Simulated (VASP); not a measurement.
The numbers below are computed, except where a source is named.
# Can a plain input be trusted? Density of states, 6 materials

Plain means here: the program's defaults in the DOS step but for cutoff and precision. The error is the difference from a run with the tightest settings of the same material.

| Material | Functional | Tolerance | Density of states by 0.5 eV bins: error | Centre of the states within 12 eV below the valence top: error (eV) | States at the Fermi level: error | Worst error over its tolerance |
|---|---|---|---|---|---|---|
| Mg (I4/mmm) | PBE | density of states by 0.5 eV bins within 4 %; centre of the states within 12 eV below the valence top within 0.01 eV; states at the Fermi level within 4 % | 62 % | 0.183 | 44 % | 18 |
| Co (P6_3/mmc) | LDA | density of states by 0.5 eV bins within 4 %; centre of the states within 12 eV below the valence top within 0.01 eV; states at the Fermi level within 4 % | 13 % | 0.048 | 7.6 % | 4.8 |
| Y (Fm-3m) | PBEsol | density of states by 0.5 eV bins within 4 %; centre of the states within 12 eV below the valence top within 0.01 eV; states at the Fermi level within 4 % | 34 % | 0.101 | 103 % | 26 |
| Ba (Im-3m) | PBEsol | density of states by 0.5 eV bins within 20 %; centre of the states within 12 eV below the valence top within 0.1 eV; states at the Fermi level within 20 % | 48 % | 0.05 | 69 % | 3.5 |
| Re (P6_3/mmc) | PBEsol | density of states by 0.5 eV bins within 8 %; centre of the states within 12 eV below the valence top within 0.03 eV; states at the Fermi level within 8 % | 43 % | 0.156 | 71 % | 8.9 |
| Nb (Fm-3m) | LDA | density of states by 0.5 eV bins within 8 %; centre of the states within 12 eV below the valence top within 0.03 eV; states at the Fermi level within 8 % | 51 % | 0.094 | 2.7 % | 6.3 |

6 of the 6 plain inputs miss the tolerance; the largest miss is Y (Fm-3m), at 26 times it.

Wall times: PBEsol relaxation (3 runs), 6.7 to 15 min each on one MPI rank; PBE relaxation, 13 min on one MPI rank; LDA relaxation (2 runs), 5 to 26 min each on 1 to 4 MPI ranks. They ran on various AMD EPYC and Intel Xeon processors. Launch command of the longest: `mpirun -np 4 vasp_std > vasp.out`. This isn't a like-for-like benchmark. The hosts were shared with other jobs, which can slow a run.
